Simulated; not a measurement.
Geometry optimisation: input, command and trajectory.

```yaml
crystal:
  lattice:
    - [0.0, 2.8405, 2.8405]
    - [2.8405, 0.0, 2.8405]
    - [2.8405, 2.8405, 0.0]
  atoms:
    - { symbol: Sn, position: [0.0, 0.0, 0.0] }
    - { symbol: As, position: [0.5, 0.5, 0.5] }
basis:
  ecutwfc: 500
kpoints:
  mp_grid: { grid: [12, 12, 12] }
hamiltonian:
  xc: r2scan
scf:
  occupations: { method: gaussian, width: 0.1 }
output:
  forces: true
  stress: true
  eigenvalues: true
  write_density: true
  write_potential: true
  elf: true
  volumetric_format: npy
relax:
  adjacent_minimum: "off"
  f_tol: 0.005
  max_steps: 80
  cell: { stress_tol: 0.05 }
```

```bash
dft run input.yaml --threads 1 --pin off --max-ram 2560MiB --backend cpu --events-out ev --progress --plain --runs-dir out
```

Computed with DFT r2SCAN, scalar-relativistic, plane waves, PAW.

Of 4 frames 3 are shown, positions in Å and forces in eV/Å; the SCF threshold varies from step to step. Steps run on the plane waves of an earlier cell, with a Pulay correction in the pressure. The basis is chosen afresh for the last frame, the zero of the energies, and at times for earlier ones too; energy and pressure step there, also at an unchanged geometry. The mark taken_back stands on steps that the optimiser undid.

```xyz
2
Lattice="0.0000 2.8405 2.8405 2.8405 0.0000 2.8405 2.8405 2.8405 0.0000" Properties=species:S:1:pos:R:3:forces:R:3 pbc="T T T" step=1 free_energy_over_end_meV_per_atom=6.92 pressure_GPa=2.78
Sn    0.0000    0.0000    0.0000    0.0000    0.0000    0.0000
As    2.8405    2.8405    2.8405    0.0000    0.0000    0.0000
2
Lattice="0.0000 2.9097 2.9097 2.9097 0.0000 2.9097 2.9097 2.9097 0.0000" Properties=species:S:1:pos:R:3:forces:R:3 pbc="T T T" step=2 free_energy_over_end_meV_per_atom=7.16 pressure_GPa=-2.43 taken_back
Sn    0.0000    0.0000    0.0000    0.0000    0.0000    0.0000
As    2.9097    2.9097    2.9097    0.0000    0.0000    0.0000
2
Lattice="0.0000 2.8743 2.8743 2.8743 0.0000 2.8743 2.8743 2.8743 0.0000" Properties=species:S:1:pos:R:3:forces:R:3 pbc="T T T" step=4 free_energy_over_end_meV_per_atom=0.00 pressure_GPa=-0.01
Sn    0.0000    0.0000    0.0000    0.0000    0.0000    0.0000
As    2.8743    2.8743    2.8743    0.0000    0.0000    0.0000
```

It took 2 min on 1 thread of AMD EPYC (Zen 3), on a shared host, peak memory 0.53 GiB.